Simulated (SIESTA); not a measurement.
Runs of SIESTA 5.4.2 on BPO4. Symmetry: I-4, No. 82, tetragonal system. The conventional cell has a = 4.332 Å, b = 4.332 Å, c = 6.640 Å, α = 90.00°, β = 90.00°, γ = 90.00°. Around P (site symmetry -4) lie 4 O at 1.54 Å. Around O (site symmetry 1) lie 1 B at 1.44 Å and 1 P at 1.54 Å. Around B (site symmetry -4) lie 4 O at 1.44 Å. 

```tsv
task	level	potentials or basis	k mesh	gap on the mesh (eV)	pressure (GPa)	V0 of scaled cells (Å³/atom)	B0 (GPa)	largest force (eV/Å)
equation of state	LDA	PseudoDojo 0.4 standard (LDA files), DZP (energy shift 0.003 Ry)	7 × 7 × 7	-	-	10.40	216	-
equation of state	PBEsol	PseudoDojo 0.4 standard (PBEsol files), DZP (energy shift 0.003 Ry)	7 × 7 × 7	-	-	10.69	202	-
band structure	PBEsol	PseudoDojo 0.4 standard (PBEsol files), DZP (energy shift 0.003 Ry)	9 × 9 × 9	(b)	(c)	-	-	1.31
band structure	LDA	PseudoDojo 0.4 standard (LDA files), DZP (energy shift 0.003 Ry)	9 × 9 × 9	7.78	0.2	-	-	(a)
```

Alike in all rows: no spin polarisation; cell as given; smearing fermi-dirac 0.05 eV; grid cutoff 800 Ry; energy shift 0.003 Ry.

Problem. Estimate the missing entries.

Solution. (a) 1.24; (b) 7.85; (c) 6.2.

Caveats: the basis of atomic orbitals isn't converged, which shifts pressures, moduli and gaps; the cell was scaled at fixed shape and fractional positions, which overstates the stiffness of a crystal with free parameters, most of all of layers and chains (some runs); forces of over 1 eV/Å show positions far from the minimum, so gaps and moduli don't describe the material at rest (some runs).

A k mesh can miss the band edges.

Not every run made on this cell is shown here.

Wall times with 6 atoms in the input: LDA band structure, 81 s; PBEsol band structure, 84 s; LDA equation of state, 7.5 min; PBEsol equation of state, 8.8 min. They ran on one thread of Arm Neoverse V1 or Arm Neoverse V2. Each time covers all that its run computed. The hosts were shared, so the times are rough.
